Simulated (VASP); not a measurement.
Write the native input for VASP 6.6.1 that does the following.

- Task: relaxation of cell and atoms
- Functional: PW91
- Potentials or basis: VASP PAW PBE potentials, release 64 (Ta_pv, S)
- Cutoff: 600 eV
- k mesh: 9 × 9 × 3
- Occupations: fermi-dirac, width 0.05 eV
- Spin: no spin polarisation
- Further INCAR settings: ALGO = Normal; EDIFF = 1e-06; IBRION = 2; EDIFFG = -0.02; NSW = 60; ISIF = 3

The structure of TaS2 lies in POSCAR:

```
TaS2
1.0
    3.3385202152      0.0000000000      0.0000000000
   -1.6692601076      2.8912433174      0.0000000000
    0.0000000000      0.0000000000     12.5510734900
Ta S
2 4
Direct
    0.0000000000      0.0000000000      0.7500000000
    0.0000000000      0.0000000000      0.2500000000
    0.3333333333      0.6666666667      0.3734672200
    0.6666666667      0.3333333333      0.8734672200
    0.6666666667      0.3333333333      0.6265327800
    0.3333333333      0.6666666667      0.1265327800
```

The cell is a database's computed one.

One way to write it, as run:

INCAR

```
SYSTEM = TaS2
PREC = Accurate
ENCUT = 600
EDIFF = 1E-6
ISMEAR = -1
SIGMA = 0.05
LREAL = .False.
LASPH = .True.
NELM = 100
ALGO = Normal
ISIF = 3
LWAVE = .False.
LCHARG = .False.
GGA = 91
IBRION = 2
NSW = 60
EDIFFG = -0.02
```

KPOINTS

```
Automatic mesh
0
Gamma
  9 9 3
  0 0 0
```

Potentials or basis: VASP PAW PBE potentials, release 64 (Ta_pv, S).

Command:

```console
$ cat potpaw_PBE.64/Ta_pv/POTCAR potpaw_PBE.64/S/POTCAR > POTCAR
$ mpirun -np 1 vasp_std > vasp.out
```

Results of the run:

```yaml
Relaxed_volume: 22.19 Å³/atom
Relaxed_cell: a = 3.346 Å, b = 3.346 Å, c = 13.735 Å, α = 90.00°, β = 90.00°, γ = 120.00°
Space_group_after_relaxing_to_0.05_Å: P6_3/mmc (No. 194)
Energy_gained_by_relaxing: 5.4 meV/atom
Ionic_steps: 23
Pressure_after_relaxing: 0.0 GPa
Largest_force_after_relaxing: 0.019 eV/Å
Band_gap_on_the_k_mesh: none (metal or under the smearing width)
```

Caveat: the PAW data sets were made with another functional, which shifts forces and pressure a little; this functional lacks dispersion, which binds the layers, so the pressure and a relaxed spacing across them are unreliable.

Run time: 19 min on 1 thread of AMD EPYC 7R43 64-Core Processor (Zen 3) (shared host), peak memory 0.28 GiB.
